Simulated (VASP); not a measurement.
# CsBr: response to an epitaxial strain

CsBr, Pm-3m (no. 221), 2 atoms in the cell. PBE, relaxations at fixed in-plane lattice; PAW potentials Cs_sv, Br (PBE set).

## Input

INCAR.step1:
```
PREC = Accurate
ENCUT = 400
EDIFF = 1E-8
ISMEAR = 0
SIGMA = 0.05
LREAL = F
LASPH = T
NELM = 100
ALGO = Normal
LWAVE = F
LCHARG = F
IBRION = 2
NSW = 60
ISIF = 3
EDIFFG = -0.002
POTIM = 0.5
```

INCAR.step2, as INCAR.step1 but for:
```
- EDIFFG = -0.002
+ EDIFFG = -5E-4
+ LATTICE_CONSTRAINTS = .FALSE. .FALSE. .TRUE.
```

KPOINTS:
```
Automatic mesh
0
Gamma
  7 7 7
  0 0 0
```

POSCAR.step1:
```
CsBr
1.0
    4.3256222200      0.0000000000      0.0000000000
    0.0000000000      4.3256222200      0.0000000000
    0.0000000000      0.0000000000      4.3256222200
Cs Br
1 1
Direct
    0.0000000000      0.0000000000      0.0000000000
    0.5000000000      0.5000000000      0.5000000000
```

POSCAR.step2:
```
CsBr
1.0
    4.3902747102      0.0000000000      0.0000000000
    0.0000000000      4.3902747102      0.0000000000
    0.0000000000      0.0000000000      4.3902747102
Cs Br
1 1
Direct
    0.0000000000      0.0000000000      0.0000000000
    0.5000000000      0.5000000000      0.5000000000
```

POSCAR.step4:
```
CsBr
1.0
    4.3683233366      0.0000000000      0.0000000000
    0.0000000000      4.3683233366      0.0000000000
    0.0000000000      0.0000000000      4.3902747102
Cs Br
1 1
Direct
    0.0000000000      0.0000000000      0.0000000000
    0.5000000000      0.5000000000      0.5000000000
```

POSCAR.step6:
```
CsBr
1.0
    4.3792990234      0.0000000000      0.0000000000
    0.0000000000      4.3792990234      0.0000000000
    0.0000000000      0.0000000000      4.3902747102
Cs Br
1 1
Direct
    0.0000000000      0.0000000000      0.0000000000
    0.5000000000      0.5000000000      0.5000000000
```

POSCAR.step8:
```
CsBr
1.0
    4.4012503969      0.0000000000      0.0000000000
    0.0000000000      4.4012503969      0.0000000000
    0.0000000000      0.0000000000      4.3902747102
Cs Br
1 1
Direct
    0.0000000000      0.0000000000      0.0000000000
    0.5000000000      0.5000000000      0.5000000000
```

POSCAR.step10:
```
CsBr
1.0
    4.4122260837      0.0000000000      0.0000000000
    0.0000000000      4.4122260837      0.0000000000
    0.0000000000      0.0000000000      4.3902747102
Cs Br
1 1
Direct
    0.0000000000      0.0000000000      0.0000000000
    0.5000000000      0.5000000000      0.5000000000
```

Commands (each step's output is kept before the next begins):
```
cat potpaw_PBE.64/Cs_sv/POTCAR potpaw_PBE.64/Br/POTCAR > POTCAR
cp INCAR.step1 INCAR
cp POSCAR.step1 POSCAR
mpirun -np 1 vasp_std > vasp.out
# POSCAR: the relaxed cell with a and b scaled by 1
cp INCAR.step2 INCAR
cp POSCAR.step2 POSCAR
mpirun -np 1 vasp_std > vasp.out
cp CONTCAR POSCAR
mpirun -np 1 vasp_std > vasp.out
# POSCAR: the relaxed cell with a and b scaled by 0.995
cp POSCAR.step4 POSCAR
mpirun -np 1 vasp_std > vasp.out
cp CONTCAR POSCAR
mpirun -np 1 vasp_std > vasp.out
# POSCAR: the relaxed cell with a and b scaled by 0.9975
cp POSCAR.step6 POSCAR
mpirun -np 1 vasp_std > vasp.out
cp CONTCAR POSCAR
mpirun -np 1 vasp_std > vasp.out
# POSCAR: the relaxed cell with a and b scaled by 1.0025
cp POSCAR.step8 POSCAR
mpirun -np 1 vasp_std > vasp.out
cp CONTCAR POSCAR
mpirun -np 1 vasp_std > vasp.out
# POSCAR: the relaxed cell with a and b scaled by 1.005
cp POSCAR.step10 POSCAR
mpirun -np 1 vasp_std > vasp.out
cp CONTCAR POSCAR
mpirun -np 1 vasp_std > vasp.out
```

## Result

- d ln c / d ln a, c relaxed at each in-plane lattice: -0.39
- Biaxial modulus (GPa): 30

Cells held at set in-plane strains, c relaxed:

| In-plane strain (%) | c (Å) | In-plane stress (GPa, compression positive) | Energy (meV/atom) | Gap on the mesh (eV) |
|---|---|---|---|---|
| -0.5 | 4.3996 | 0.15 | 0.3 | 4.28 |
| -0.2 | 4.3952 | 0.08 | 0.1 | 4.27 |
| 0.0 | 4.3906 | 0.00 | 0.0 | 4.26 |
| 0.2 | 4.3865 | -0.07 | 0.0 | 4.24 |
| 0.5 | 4.3824 | -0.15 | 0.1 | 4.21 |

VASP 6.6.1 took 190 s on 1 core (Intel Xeon 6975P-C (Granite Rapids)), a shared host.
